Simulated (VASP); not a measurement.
# Al2O3 (Corundum) (R-3c) in VASP: notebook

Runs on Al2O3 (Corundum). Level: LDA. Tasks: single point.

All numbers are computed with VASP 6.6.1; they aren't measurements. Logs are shortened: lines on timing, memory, paths and dates and some standing lists are left out, and cuts for length are marked.

## (1) The undisturbed crystal

The structure is trigonal, space group R-3c (No. 167). Conventional cell: a = 4.760 Å, b = 4.760 Å, c = 12.996 Å, α = 90.00°, β = 90.00°, γ = 120.00°. Al (site symmetry 3) is surrounded by 6 O at 1.85 to 1.97 Å. O (site symmetry 2) is surrounded by 4 Al at 1.85 to 1.97 Å.

## (2) Single point, LDA

Contents of INCAR:

```
  PREC = Accurate
  ENCUT = 460
  EDIFF = 1E-7
  ISMEAR = -5
  SIGMA = 0.05
  LREAL = False
  LASPH = True
  NELM = 100
  ALGO = Normal
  ISIF = 2
  LWAVE = False
  LCHARG = False
  ADDGRID = False
```

Contents of KPOINTS:

```
Automatic mesh
0
Gamma
  6 6 6
```

Contents of POSCAR:

```
Al2O3
1.0
    2.3802500000      1.3742379782      4.3318666667
   -2.3802500000      1.3742379782      4.3318666667
    0.0000000000     -2.7484759565      4.3318666667
Al O
4 6
Direct
    0.8509570000      0.8228870000      0.8617310000
    0.6817220000      0.6319010000      0.6541060000
    0.1464030000      0.1326120000      0.1555620000
    0.3642150000      0.3677450000      0.3250590000
    0.0351870000      0.7505890000      0.4441950000
    0.7459800000      0.4555880000      0.0458930000
    0.4256180000      0.0697280000      0.7641460000
    0.9449050000      0.2597530000      0.5552120000
    0.2512150000      0.5423300000      0.9572070000
    0.5580380000      0.9244940000      0.2414880000
```

Potentials or basis: VASP PAW LDA potentials, release 64 (Al, O).

Run with:

```sh
cat potpaw_LDA.64/Al/POTCAR potpaw_LDA.64/O/POTCAR > POTCAR
mpirun -np 1 vasp_std > vasp.out
```

OUTCAR:

```text
PREC = Accurate
   ENCUT = 460
   EDIFF = 1E-7
   ISMEAR = -5
   LREAL = False
   LASPH = True
   NELM = 100
   ISIF = 2

 Found    112 irreducible k-points:

 Following reciprocal coordinates:
            Coordinates               Weight
  0.000000  0.000000  0.000000      1.000000
  0.166667  0.000000  0.000000      2.000000
  0.000000  0.166667  0.000000      2.000000
  0.000000  0.000000  0.166667      2.000000
  0.333333 -0.000000 -0.000000      2.000000
 -0.000000  0.333333 -0.000000      2.000000
   k-points           NKPTS =    112   k-points in BZ     NKDIM =    112   number of bands    NBANDS=     30
   number of dos      NEDOS =    301   number of ions     NIONS =     10
   total plane-waves  NPLWV =  46656
   dimension x,y,z NGX =    36 NGY =   36 NGZ =   36
   dimension x,y,z NGXF=    72 NGYF=   72 NGZF=   72
   ions per type =               4   6
   NGX,Y,Z   is equivalent  to a cutoff of  11.67, 11.67, 11.67 a.u.
   NGXF,Y,Z  is equivalent  to a cutoff of  23.33, 23.33, 23.33 a.u.
 SYSTEM =  unknown system
   PREC   = accura    normal or accurate (medium, high low for compatibility)
   ISTART =      0    job   : 0-new  1-cont  2-samecut
   ICHARG =      2    charge: 1-file 2-atom 10-const
   ISPIN  =      1    spin polarized calculation?
   LNONCOLLINEAR =      F non collinear calculations
   LSORBIT =      F    spin-orbit coupling
   LASPH  =      T    aspherical Exc in radial PAW
   ENCUT  =  460.0 eV  33.81 Ry    5.81 a.u.   8.97  8.97  8.97*2*pi/ulx,y,z
   NELM   =    100;   NELMIN=  2; NELMDL= -5     # of ELM steps
   EDIFF  = 0.1E-06   stopping-criterion for ELM
   LREAL  =      F    real-space projection
   EDIFFG = 0.1E-05   stopping-criterion for IOM
   NSW    =      0    number of steps for IOM
   IBRION =     -1    ionic relax: 0-MD 1-quasi-New 2-CG
   NFREE  =      0    steps in history (QN), initial steepest desc. (CG)
   ISIF   =      2    stress and relaxation
   ISYM   =      2    0-nonsym 1-usesym 2-fastsym
   POTIM  = 0.5000    time-step for ionic-motion
   TEBEG  =    0.0;   TEEND  =   0.0 temperature during run
   PSTRESS=    0.0 pullay stress
   NELECT =      48.0000    total number of electrons
   NUPDOWN=      -1.0000    fix difference up-down
   EMIN   =  10.00;   EMAX   =-10.00  energy-range for DOS
   EFERMI =   0.00;   METHOD = LEGACY
   ISMEAR =    -5;   SIGMA  =   0.05  broadening in eV -4-tet -1-fermi 0-gaus
   EFERMI_NEDOS =   21; number of points for ismear=-14 and -15
   IALGO  =     38    algorithm
   IMIX   =      4    mixing-type and parameters
     AMIX     =   0.40;   BMIX     =  1.00
     AMIX_MAG =   1.60;   BMIX_MAG =  1.00
  volume/ion in A,a.u.               =       8.50        57.37
  Fermi-wavevector in a.u.,A,eV,Ry     =   1.353064  2.556920 24.909299  1.830782
  Thomas-Fermi vector in A             =   2.480350
   LORBIT       =      0    0 simple, 1 ext, 2 COOP (PROOUT), +10 PAW based schemes
   GGA     = CA    functional components
   LHFCALC =     F    Hartree Fock is set to
   AEXX    =    0.0000 exact exchange contribution
   IVDW    =     0    specifies the selected vdW correction
   LEPSILON=     F    determine dielectric tensor
   LRPA    =     F    only Hartree local field effects (RPA)
 non-spin polarized calculation
 Fermi weights with tetrahedron method with Bloechl corrections
  energy-cutoff  :      460.00
  volume of cell :       85.02
 maximum number of plane-waves:      1928
   NGX = 17   NGY = 17   NGZ = 17

 number of electron      48.0000005 magnetization

 Free energy of the ion-electron system (eV)
  ---------------------------------------------------
  ext. energy  EPLUGINS =         0.00000000
  ---------------------------------------------------
  free energy    TOTEN  =       -81.91990935 eV

  energy without entropy =      -81.91990935  energy(sigma->0) =      -81.91990935

 E-fermi :   6.2620     XC(G=0): -12.1448

 val. band max:        6.2291659250   @ k =   0.0000   0.0000   0.0000
 cond. band min:      11.8544376822   @ k =   0.0000   0.0000   0.0000
 fundamental gap:      5.6252717572
 Fermi energy:         6.2619539505

 k-point     1 :       0.0000    0.0000    0.0000
  band No.  band energies     occupation
      1     -13.5599      2.00000
      2     -11.4278      2.00000
      3     -10.9588      2.00000
      4     -10.2486      2.00000
      5      -9.8240      2.00000
      6      -9.7040      2.00000
[... 22 lines left out ...]
     29      16.9818      0.00000
     30      17.3007      0.00000

 k-point     2 :       0.1667    0.0000    0.0000
  band No.  band energies     occupation
      1     -13.4311      2.00000
      2     -11.5074      2.00000
      3     -10.9846      2.00000
      4     -10.3083      2.00000
      5      -9.8782      2.00000
      6      -9.7492      2.00000
[... 22 lines left out ...]
     29      16.9531      0.00000
     30      17.0746      0.00000

 k-point     3 :       0.0000    0.1667    0.0000
  band No.  band energies     occupation
      1     -13.4363      2.00000
      2     -11.4877      2.00000
      3     -10.9996      2.00000
      4     -10.3116      2.00000
      5      -9.8712      2.00000
      6      -9.7483      2.00000
[... 22 lines left out ...]
     29      16.7424      0.00000
     30      17.1962      0.00000

 k-point     4 :       0.0000    0.0000    0.1667
  band No.  band energies     occupation
      1     -13.4295      2.00000
      2     -11.5697      2.00000
      3     -10.9090      2.00000
      4     -10.3056      2.00000
      5      -9.8913      2.00000
      6      -9.7415      2.00000
[... 22 lines left out ...]
     29      16.7148      0.00000
     30      17.0075      0.00000

 k-point     5 :       0.3333   -0.0000   -0.0000
  band No.  band energies     occupation
      1     -13.0892      2.00000
      2     -11.7670      2.00000
      3     -11.0753      2.00000
      4     -10.3737      2.00000
      5      -9.9737      2.00000
      6      -9.8458      2.00000
[... 22 lines left out ...]
     29      16.4224      0.00000
     30      16.9291      0.00000

 k-point     6 :      -0.0000    0.3333   -0.0000
  band No.  band energies     occupation
      1     -13.1160      2.00000
      2     -11.6908      2.00000
      3     -11.1299      2.00000
      4     -10.3802      2.00000
      5      -9.9502      2.00000
      6      -9.8454      2.00000
[... 22 lines left out ...]
     29      16.3551      0.00000
     30      17.0640      0.00000

 [... further k-points ...]
[... 5 lines left out ...]
  --------------------------------------------------------------------------------------
  -------------------------------------------------------------------------------------
  Total       -1.7284318      1.1166551      1.1469843      1.2360954      0.6718396     -1.2170010
  in kB      -32.5725655     21.0435395     21.6150970     23.2944110     12.6609223    -22.9345733
  external PRESSURE =       3.3620237 kB  Pullay stress =       0.0000000 kB

 VOLUME and BASIS-vectors are now :
 -----------------------------------------------------------------------------
  energy-cutoff  :      460.00
  volume of cell :       85.02
      direct lattice vectors                 reciprocal lattice vectors
     2.380250000  1.374237978  4.331866667     0.210061968  0.121279334  0.076949121
    -2.380250000  1.374237978  4.331866667    -0.210061968  0.121279334  0.076949121
     0.000000000 -2.748475957  4.331866667     0.000000000 -0.242558668  0.076949121

 POSITION                                       TOTAL-FORCE (eV/Angst)
 -----------------------------------------------------------------------------------
      0.06681     -0.06819     10.98377        -1.198087      1.379103      2.862157
      0.11859      0.00744      8.52394        -2.762840     -0.098692     -3.845130
      0.03283     -0.04413      1.88253        -0.351781      0.013354      1.724917
     -0.00840      0.11247      4.57887         0.360584     -2.664946     -1.248424
     -1.70284     -0.14102      5.32807         0.374729      1.098386      1.835224
      0.69121      1.52510      5.40383         1.388392     -1.065427      0.180157
      0.84711     -1.41951      5.45595         1.232980      1.809420     -1.470357
      1.63083      0.12950      7.62352         1.735896     -0.588995     -1.573546
     -0.69293     -1.54034      7.58402        -0.398165      1.224930     -0.080538
     -0.87226      1.37363      7.46822        -0.381706     -1.107133      1.615540
 -----------------------------------------------------------------------------------
    total drift:                               -0.000177      0.000351     -0.000161

  FREE ENERGIE OF THE ION-ELECTRON SYSTEM (eV)
  ---------------------------------------------------
  free  energy   TOTEN  =       -81.9199093476 eV

  energy  without entropy=      -81.9199093476  energy(sigma->0) =      -81.91990935
```

stdout:

```text
POSCAR found type information on POSCAR AlO
 POSCAR found :  2 types and      10 ions
 scaLAPACK will be used
 LDA part: xc-table for (Slater(with rela. corr.)+CA(PZ))
 , standard interpolation
 POSCAR, INCAR and KPOINTS ok, starting setup
 FFT: planning ... GRIDC
 FFT: planning ... GRID_SOFT
 FFT: planning ... GRID
 WAVECAR not read
 entering main loop
```

Wall time 3 min (1 thread of AMD EPYC 9R14 (Zen 4), shared host); peak memory 0.25 GiB.

The run converged, but some of its settings lie outside the range that counts as converged, so its numbers aren't taken as properties of the crystal.

Results:

| Quantity | Value |
| --- | --- |
| Free energy | -81.9199 eV |
| Pressure | 0.3 GPa |
| Largest force | 4.736 eV/Å |
| Band gap on the k mesh | 5.63 eV, direct |

Caveat: the cutoff is under 1.25 times the usual one of these potentials, so pressure, stress and relaxed cells hold a basis-set (Pulay) error.

## (3) Single point, LDA

Edit INCAR of step 2 so:

```diff
@@ -1,5 +1,5 @@
-  PREC = Accurate
-  ENCUT = 460
+  PREC = Normal
+  ENCUT = 520
   EDIFF = 1E-7
-  ISMEAR = -5
+  ISMEAR = 0
   SIGMA = 0.05
```

KPOINTS is that of step 2.

POSCAR is that of step 2.

Potentials or basis: VASP PAW LDA potentials, release 64 (Al, O).

Run with:

```sh
cat potpaw_LDA.64/Al/POTCAR potpaw_LDA.64/O/POTCAR > POTCAR
mpirun -np 1 vasp_std > vasp.out
```

Wall time 2.2 min (1 thread of AMD EPYC 9R14 (Zen 4), shared host); peak memory 0.26 GiB.

The run converged, but some of its settings lie outside the range that counts as converged, so its numbers aren't taken as properties of the crystal.

Results:

```
Free energy            : -81.8933 eV
Pressure               : 1.2 GPa
Largest force          : 4.735 eV/Å
Band gap on the k mesh : 5.62 eV, direct
```

## (4) Single point, LDA

Edit INCAR of step 3 so:

```diff
@@ -1,4 +1,4 @@
-  PREC = Normal
+  PREC = Accurate
   ENCUT = 520
-  EDIFF = 1E-7
+  EDIFF = 1E-5
   ISMEAR = 0
```

KPOINTS is that of step 3.

POSCAR is that of step 3.

Potentials or basis: VASP PAW LDA potentials, release 64 (Al, O).

Run with:

```sh
cat potpaw_LDA.64/Al/POTCAR potpaw_LDA.64/O/POTCAR > POTCAR
mpirun -np 1 vasp_std > vasp.out
```

OUTCAR:

```text
PREC = Accurate
   ENCUT = 520
   EDIFF = 1E-5
   ISMEAR = 0
   LREAL = False
   LASPH = True
   NELM = 100
   ISIF = 2

 Found    112 irreducible k-points:

 Following reciprocal coordinates:
            Coordinates               Weight
  0.000000  0.000000  0.000000      1.000000
  0.166667  0.000000  0.000000      2.000000
  0.000000  0.166667  0.000000      2.000000
  0.000000  0.000000  0.166667      2.000000
  0.333333 -0.000000 -0.000000      2.000000
 -0.000000  0.333333 -0.000000      2.000000
   k-points           NKPTS =    112   k-points in BZ     NKDIM =    112   number of bands    NBANDS=     30
   number of dos      NEDOS =    301   number of ions     NIONS =     10
   total plane-waves  NPLWV =  64000
   dimension x,y,z NGX =    40 NGY =   40 NGZ =   40
   dimension x,y,z NGXF=    80 NGYF=   80 NGZF=   80
   ions per type =               4   6
   NGX,Y,Z   is equivalent  to a cutoff of  12.96, 12.96, 12.96 a.u.
   NGXF,Y,Z  is equivalent  to a cutoff of  25.92, 25.92, 25.92 a.u.
 SYSTEM =  unknown system
   PREC   = accura    normal or accurate (medium, high low for compatibility)
   ISTART =      0    job   : 0-new  1-cont  2-samecut
   ICHARG =      2    charge: 1-file 2-atom 10-const
   ISPIN  =      1    spin polarized calculation?
   LNONCOLLINEAR =      F non collinear calculations
   LSORBIT =      F    spin-orbit coupling
   LASPH  =      T    aspherical Exc in radial PAW
   ENCUT  =  520.0 eV  38.22 Ry    6.18 a.u.   9.54  9.54  9.54*2*pi/ulx,y,z
   NELM   =    100;   NELMIN=  2; NELMDL= -5     # of ELM steps
   EDIFF  = 0.1E-04   stopping-criterion for ELM
   LREAL  =      F    real-space projection
   EDIFFG = 0.1E-03   stopping-criterion for IOM
   NSW    =      0    number of steps for IOM
   IBRION =     -1    ionic relax: 0-MD 1-quasi-New 2-CG
   NFREE  =      0    steps in history (QN), initial steepest desc. (CG)
   ISIF   =      2    stress and relaxation
   ISYM   =      2    0-nonsym 1-usesym 2-fastsym
   POTIM  = 0.5000    time-step for ionic-motion
   TEBEG  =    0.0;   TEEND  =   0.0 temperature during run
   PSTRESS=    0.0 pullay stress
   NELECT =      48.0000    total number of electrons
   NUPDOWN=      -1.0000    fix difference up-down
   EMIN   =  10.00;   EMAX   =-10.00  energy-range for DOS
   EFERMI =   0.00;   METHOD = LEGACY
   ISMEAR =     0;   SIGMA  =   0.05  broadening in eV -4-tet -1-fermi 0-gaus
   EFERMI_NEDOS =   21; number of points for ismear=-14 and -15
   IALGO  =     38    algorithm
   IMIX   =      4    mixing-type and parameters
     AMIX     =   0.40;   BMIX     =  1.00
     AMIX_MAG =   1.60;   BMIX_MAG =  1.00
  volume/ion in A,a.u.               =       8.50        57.37
  Fermi-wavevector in a.u.,A,eV,Ry     =   1.353064  2.556920 24.909299  1.830782
  Thomas-Fermi vector in A             =   2.480350
   LORBIT       =      0    0 simple, 1 ext, 2 COOP (PROOUT), +10 PAW based schemes
   GGA     = CA    functional components
   LHFCALC =     F    Hartree Fock is set to
   AEXX    =    0.0000 exact exchange contribution
   IVDW    =     0    specifies the selected vdW correction
   LEPSILON=     F    determine dielectric tensor
   LRPA    =     F    only Hartree local field effects (RPA)
 non-spin polarized calculation
 Gauss-broadening in eV      SIGMA  =   0.05
  energy-cutoff  :      520.00
  volume of cell :       85.02
 maximum number of plane-waves:      2308
 NGX is ok and might be reduce to    40
   NGX = 19   NGY = 19   NGZ = 19

 number of electron      48.0000005 magnetization

 Free energy of the ion-electron system (eV)
  ---------------------------------------------------
  ext. energy  EPLUGINS =         0.00000000
  ---------------------------------------------------
  free energy    TOTEN  =       -81.89327010 eV

  energy without entropy =      -81.89327010  energy(sigma->0) =      -81.89327010

 E-fermi :   6.4745     XC(G=0): -12.1449

 val. band max:        6.2307952157   @ k =   0.0000   0.0000   0.0000
 cond. band min:      11.8545650611   @ k =   0.0000   0.0000   0.0000
 fundamental gap:      5.6237698454
 Fermi energy:         6.4744582778

 k-point     1 :       0.0000    0.0000    0.0000
  band No.  band energies     occupation
      1     -13.5615      2.00000
      2     -11.4299      2.00000
      3     -10.9604      2.00000
      4     -10.2491      2.00000
      5      -9.8242      2.00000
      6      -9.7043      2.00000
[... 187 lines left out ...]
     29      16.3536      0.00000
     30      17.0620      0.00000

 [... further k-points ...]
[... 5 lines left out ...]
  --------------------------------------------------------------------------------------
  -------------------------------------------------------------------------------------
  Total       -1.2832524      1.5693719      1.5861371      1.2311491      0.6696694     -1.2190710
  in kB      -24.1830918     29.5750570     29.8910008     23.2011962     12.6200240    -22.9735830
  external PRESSURE =      11.7609887 kB  Pullay stress =       0.0000000 kB

 VOLUME and BASIS-vectors are now :
 -----------------------------------------------------------------------------
  energy-cutoff  :      520.00
  volume of cell :       85.02
      direct lattice vectors                 reciprocal lattice vectors
     2.380250000  1.374237978  4.331866667     0.210061968  0.121279334  0.076949121
    -2.380250000  1.374237978  4.331866667    -0.210061968  0.121279334  0.076949121
     0.000000000 -2.748475957  4.331866667     0.000000000 -0.242558668  0.076949121

 POSITION                                       TOTAL-FORCE (eV/Angst)
 -----------------------------------------------------------------------------------
      0.06681     -0.06819     10.98377        -1.197524      1.378940      2.860516
      0.11859      0.00744      8.52394        -2.762660     -0.098989     -3.843423
      0.03283     -0.04413      1.88253        -0.352334      0.012653      1.724860
     -0.00840      0.11247      4.57887         0.360128     -2.663757     -1.248150
     -1.70284     -0.14102      5.32807         0.374630      1.096911      1.834704
      0.69121      1.52510      5.40383         1.387468     -1.065056      0.180362
      0.84711     -1.41951      5.45595         1.234419      1.809364     -1.469467
      1.63083      0.12950      7.62352         1.736584     -0.587385     -1.572925
     -0.69293     -1.54034      7.58402        -0.397489      1.224002     -0.081011
     -0.87226      1.37363      7.46822        -0.383223     -1.106684      1.614535
 -----------------------------------------------------------------------------------
    total drift:                                0.001374     -0.000223      0.000962

  FREE ENERGIE OF THE ION-ELECTRON SYSTEM (eV)
  ---------------------------------------------------
  free  energy   TOTEN  =       -81.8932700997 eV

  energy  without entropy=      -81.8932700997  energy(sigma->0) =      -81.89327010
```

OSZICAR:

```text
N       E                     dE             d eps       ncg     rms          rms(c)
DAV:   1     0.243547811216E+03    0.24355E+03   -0.25982E+04  6728   0.153E+03
DAV:   2    -0.775977848567E+02   -0.32115E+03   -0.31105E+03  8676   0.317E+02
DAV:   3    -0.905828965423E+02   -0.12985E+02   -0.12949E+02  8058   0.706E+01
DAV:   4    -0.906934427127E+02   -0.11055E+00   -0.11041E+00  8066   0.735E+00
DAV:   5    -0.906947944381E+02   -0.13517E-02   -0.13515E-02  7800   0.807E-01    0.179E+01
DAV:   6    -0.821385887660E+02    0.85562E+01   -0.36801E+01  7764   0.335E+01    0.658E+00
DAV:   7    -0.819870414569E+02    0.15155E+00   -0.71318E-01  7998   0.504E+00    0.316E+00
DAV:   8    -0.818998761381E+02    0.87165E-01   -0.65468E-02  7938   0.213E+00    0.831E-01
DAV:   9    -0.818932509176E+02    0.66252E-02   -0.12570E-02  8058   0.861E-01    0.281E-01
DAV:  10    -0.818932828823E+02   -0.31965E-04   -0.10601E-03  7878   0.223E-01    0.175E-01
DAV:  11    -0.818932814080E+02    0.14743E-05   -0.48623E-04  8046   0.176E-01    0.568E-02
DAV:  12    -0.818932684097E+02    0.12998E-04   -0.93307E-05  8022   0.830E-02    0.269E-02
DAV:  13    -0.818932700997E+02   -0.16900E-05   -0.36201E-05  7472   0.419E-02
   1 F= -.81893270E+02 E0= -.81893270E+02  d E =-.756567E-14
```

stdout:

```text
POSCAR found type information on POSCAR AlO
 POSCAR found :  2 types and      10 ions
 scaLAPACK will be used
 LDA part: xc-table for (Slater(with rela. corr.)+CA(PZ))
 , standard interpolation
 POSCAR, INCAR and KPOINTS ok, starting setup
 FFT: planning ... GRIDC
 FFT: planning ... GRID_SOFT
 FFT: planning ... GRID
 WAVECAR not read
 entering main loop
```

It took 3.9 min on 1 thread of AMD EPYC 9R14 (Zen 4), shared host; peak memory 0.29 GiB.

The run converged, but some of its settings lie outside the range that counts as converged, so its numbers aren't taken as properties of the crystal.

Results:

```
Free energy            : -81.8933 eV
Pressure               : 1.2 GPa
Largest force          : 4.734 eV/Å
Band gap on the k mesh : 5.62 eV, direct
```

## (5) The reference run

An earlier run on the cell as given: functional PBE; potentials or basis VASP PAW PBE potentials, release 64 (Al, O); cutoff 520 eV; k mesh 7 × 7 × 7; occupations fermi-dirac, width 0.05 eV; no spin polarisation.

- Pressure: 7.2 GPa
- Largest force: 0.027 eV/Å
- Band gap on the k mesh: 6.22 eV, direct
